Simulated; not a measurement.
Ta2Se:

```
CELL_PARAMETERS angstrom
3.37500 0.00000 0.00000
0.00000 3.37500 0.00000
0.00000 0.00000 9.83200
ATOMIC_POSITIONS crystal
Ta 0.00000 0.50000 0.92240
Ta 0.50000 0.00000 0.07760
Ta 0.00000 0.50000 0.24470
Ta 0.50000 0.00000 0.75530
Se 0.00000 0.50000 0.63350
Se 0.50000 0.00000 0.36650
```

Program: an electronic-structure code. Alike in all runs: task band structure; level PBEsol+U; potentials or basis built-in PAW; no spin polarisation; cell as given; k mesh 8 × 8 × 3; cutoff (eV) 420; smearing fermi-dirac 0.05 eV.

Q: Order these runs on this cell by their pressure, lowest first.
A. U Ta d U = 1 eV
B. U Ta d U = 3 eV
C. U Ta d U = 8 eV
D. U Ta d U = 5 eV
E. U Ta d U = 6 eV

A: A (-2.2 GPa), B (-0.7 GPa), D (1.7 GPa), E (3.8 GPa), C (12.3 GPa).

Caveats: U without spin polarisation on a metal has little footing; the PAW data sets come from PBE, with cores solved anew for the run's functional, which leaves a small shift of forces and pressure.

Cost: 5 timed runs behind this (PBEsol+U band structure; inputs of 6 atoms) took 45 to 48 s of wall time each (median 47 s), on 2 threads of Intel Xeon at 2.5 GHz (Skylake/Cascade Lake). The hosts were shared with other jobs. The program was a development build.
